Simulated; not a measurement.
TlCl:

```
CELL_PARAMETERS angstrom
3.83400 0.00000 0.00000
0.00000 3.83400 0.00000
0.00000 0.00000 3.83400
ATOMIC_POSITIONS crystal
Tl 0.00000 0.00000 0.00000
Cl 0.50000 0.50000 0.50000
```

Base run:

| Quantity | Value |
| --- | --- |
| Program | unnamed code |
| Functional | LDA |
| Potentials or basis | built-in PAW |
| Cutoff | 420 eV (not typed: the program's choice for these potentials) |
| k mesh | 5 × 5 × 5 |
| Occupations | fermi-dirac, width 0.05 eV |
| Spin | spin-orbit coupling, no magnetisation |

Its results: pressure -3.4 GPa.

Question: The run is repeated on the same cell with these changes: functional from LDA to PBE. What comes out?

Answer: Pressure 1.1 GPa.

PBE binds less tightly than LDA, so the same cell stands under more pressure.

Caveats: the PAW data sets come from PBE, with cores solved anew for the run's functional, which leaves a small shift of forces and pressure (some runs).

Time and hardware: of two timed runs behind this (inputs of 2 atoms), the shorter took 6.5 s of wall time and the longer 6.6 s, on 2 threads of Arm Neoverse V2. The hosts were shared, so the times are rough. The program was a development build.
